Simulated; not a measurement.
**Li$_{3}$P: where the heat goes in a short trajectory**

The calculation used an electronic-structure code, DFT PBE, scalar-relativistic, plane waves, PAW. Cutoff 420 eV, shifted (0.5, 0.5, 0.5 steps) 4×2×2 k-points, Fermi–Dirac smearing of 0.039 eV. The mesh is coarse. No spin polarisation.

16 atoms start on the lattice sites below (V = 241.1 Å³, 1.01 times the source cell's; static pressure -1.17 GPa, largest force component 0.02 eV/Å) with velocities drawn for 450 K; constant energy, fixed cell, 75 steps of 3 fs.

```
Li P
1.0
    -2.13908   -3.70500    0.00000
    -6.41725    3.70500    0.00000
     0.00000    0.00000   -7.60418
Li P
12 4
Cartesian
  -4.2782 0.0000 -5.7031
  0.0000 0.0000 -5.7031
  -4.2782 0.0000 -1.9010
  0.0000 0.0000 -1.9010
  -4.2782 2.4700 -3.1709
  -2.1391 -1.2350 -3.1709
  -2.1391 1.2350 -6.9730
  -6.4172 1.2350 -6.9730
  -4.2782 2.4700 -0.6311
  -2.1391 -1.2350 -0.6311
  -2.1391 1.2350 -4.4332
  -6.4172 1.2350 -4.4332
  -4.2782 2.4700 -5.7031
  -2.1391 -1.2350 -5.7031
  -2.1391 1.2350 -1.9010
  -6.4172 1.2350 -1.9010
```

| t (fs) | T (K) | kinetic energy (meV/atom) | potential energy over the first frame (meV/atom) | P with the kinetic part (GPa) |
| --- | --- | --- | --- | --- |
| 0.0 | 450 | 54.5 | 0.0 | -0.76 |
| 15.0 | 226 | 27.3 | 27.5 | -0.64 |
| 30.0 | 155 | 18.7 | 36.0 | -0.54 |
| 45.0 | 208 | 25.1 | 29.6 | -0.52 |
| 60.0 | 192 | 23.3 | 31.5 | -0.30 |
| 75.0 | 238 | 28.9 | 25.8 | -0.23 |
| 90.0 | 179 | 21.7 | 33.1 | -0.34 |
| 105.0 | 219 | 26.6 | 28.1 | -0.51 |
| 120.0 | 229 | 27.7 | 27.0 | -0.42 |
| 135.0 | 236 | 28.5 | 26.2 | -0.35 |
| 150.0 | 304 | 36.8 | 17.8 | -0.50 |
| 165.0 | 222 | 26.9 | 27.9 | -0.51 |
| 180.0 | 226 | 27.4 | 27.3 | -0.65 |
| 195.0 | 225 | 27.3 | 27.4 | -0.59 |
| 210.0 | 185 | 22.4 | 32.3 | -0.34 |
| 225.0 | 209 | 25.3 | 29.4 | -0.38 |

T counts 3N − 3 degrees of freedom. Means over every step of the second half, not only the rows shown: T = 230 K, kinetic energy 27.8 meV/atom, potential energy 26.9 meV/atom, P = -0.47 GPa.

Does the potential energy follow equipartition for harmonic vibrations?

In a harmonic crystal each vibration holds as much potential as kinetic energy on average, here 27.8 meV/atom. The run has 26.9, a ratio of 0.97. That is near one, as for a crystal vibrating about its sites. At constant energy a start from the lattice sites hands about half of the kinetic energy to the potential, so T should settle near 225 K. The time step adds a little: a Verlet scheme lowers a mode's mean kinetic energy against its potential energy by the factor 1 − (ωΔt)²/4. So short a run gives a rough mean.

Split the rise of pressure into the kinetic part and the rest. Can a thermal Grüneisen parameter be estimated?

The program counts the kinetic part as N k_B T/V = 0.21 GPa. The pressure lies 0.70 GPa over the static one in all, so the forces add 0.49 GPa. For a harmonic mode with ω ∝ V^(−γ) and an amplitude that scales with the cell, the forces add (2γ − 2/3)U/V, which needs no equipartition; when U equals the kinetic energy K, this and the kinetic part 2K/(3V) sum to the Mie–Grüneisen γE_th/V. With U = N × 26.9 meV, γ = 1/3 + V ΔP_forces/(2U) = 1.20, for harmonic vibrations a mean over the modes weighted by their potential energy, for uniform scaling of the cell (in a layered or otherwise anisotropic crystal this differs from γ under hydrostatic pressure). Most solids fall between 1 and 3, and tetrahedral, framework and layered ones often lower; anharmonic motion and pressure swings in a cell of 16 atoms make this value uncertain by tenths or more.

Wall time of the runs with 16 atoms in the input: PBE single point, 2.1 s; PBE dynamics run, 1.7 min. They ran on 4 threads (processor not recorded). Launch command: `dft run input.yaml --threads 4 --pin off --max-ram 5120MiB --backend cpu --events-out ev --progress --plain --runs-dir out`. Each time covers all that its run computed. The program was a development build.
